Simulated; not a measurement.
Mo2N:

```
Mo N
1.0
    -2.10000    2.10000    4.00000
     2.10000   -2.10000    4.00000
     2.10000    2.10000   -4.00000
Mo N
4 2
Direct
  0.74200 0.74200 0.00000
  0.49200 0.99200 0.50000
  0.00800 0.50800 0.50000
  0.25800 0.25800 0.00000
  0.75000 0.25000 0.50000
  0.00000 0.00000 0.00000
```

Base run:

* Program: an electronic-structure code
* Functional: r2SCAN
* Potentials or basis: built-in PAW
* Cutoff: 500 eV (not typed: the program's choice for these potentials)
* k mesh: 9 × 9 × 9
* Occupations: fermi-dirac, width 0.05 eV
* Spin: no spin polarisation
* Hubbard terms: Mo d U = 8 eV

Its results: band gap on the k mesh none (metal or under the smearing width); pressure 37.4 GPa; largest force 2.268 eV/Å.

**Question.** The run is repeated on the same cell with these changes: hubbard terms from Mo d U = 8 eV to Mo d U = 2 eV. What comes out?

**Answer.** Band gap on the k mesh none (metal or under the smearing width); pressure 8.0 GPa; largest force 0.684 eV/Å.

Caveats: U without spin polarisation on a metal has little footing; the PAW data sets come from PBE, with cores solved anew for the run's functional, which leaves a small shift of forces and pressure; the pressure on the cell as given is tens of GPa (some runs); forces of over 1 eV/Å show positions far from the minimum, so gaps and moduli don't describe the material at rest (some runs).

Timing: of two timed runs behind this (inputs of 6 atoms), the shorter needed 57 s of wall time and the longer 3.3 min, on 2 threads of Arm Neoverse V1. Launch command: `dft run input.yaml --threads 2 --pin off --max-ram 5632MiB --backend cpu --events-out ev --progress --plain --runs-dir out`. The hosts were shared, so the times are rough. The program was a development build.
